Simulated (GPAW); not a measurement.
Here is a GPAW 26.7.0 calculation.

File run.py:

```python
from ase import Atoms
from ase.filters import FrechetCellFilter
from ase.io import write
from ase.optimize import BFGS
from gpaw import GPAW, PW, setup_paths

setup_paths.insert(0, '.')

atoms = Atoms(['Ti', 'Al', 'Al', 'Al'],
              cell=[[3.95567125, 0.0, 0.0],
                    [0.0, 3.95567125, 0.0],
                    [0.0, 0.0, 3.95567125]],
              scaled_positions=[[0.0, 0.0, 0.0],
                                [0.0, 0.5, 0.5],
                                [0.5, 0.0, 0.5],
                                [0.5, 0.5, 0.0]],
              pbc=True)

calc = GPAW(mode=PW(600),
            xc='PBEsol',
            kpts={'size': (7, 7, 7), 'gamma': True},
            occupations={'name': 'fermi-dirac', 'width': 0.05},
            nbands=23,
            convergence={'density': 1e-05, 'forces': 0.0001},
            maxiter=150,
            txt='gpaw.txt')
atoms.calc = calc
opt = BFGS(FrechetCellFilter(atoms), trajectory='relax.traj', logfile='-')
done = opt.run(fmax=0.02, steps=60)
calc.write('gs.gpw')
write('result.traj', atoms)
print('Converged:', done)
print('Cell:', atoms.cell.cellpar().round(4))
print('Volume:', round(atoms.get_volume(), 4))
print(atoms.get_scaled_positions().round(5))
```

Potentials or basis: PAW data sets generated in the run's folder for this functional, pw.

Launch:

```bash
$ gpaw-setup -f PBEsol Al Ti
$ OMP_NUM_THREADS=1 python run.py
```

(1) What does it give for the space group after relaxing (to 0.05 Å)?

(2) Predict the relaxed cell.

(3) What does it give for the band gap on the k mesh?

(4) What does it give for the relaxed volume?

Answers

(1) Pm-3m (No. 221).

(2) a = 3.950 Å, b = 3.950 Å, c = 3.950 Å, α = 90.00°, β = 90.00°, γ = 90.00°.

(3) none (metal or under the smearing width).

(4) 15.41 Å³/atom.

Caveat: the real-space grid changes only in steps as the cell moves.

Time and hardware: the PBEsol cell relaxation behind this (4 atoms in its input) needed 39 s on one thread of Arm Neoverse V2. The host was shared, so the time is rough.
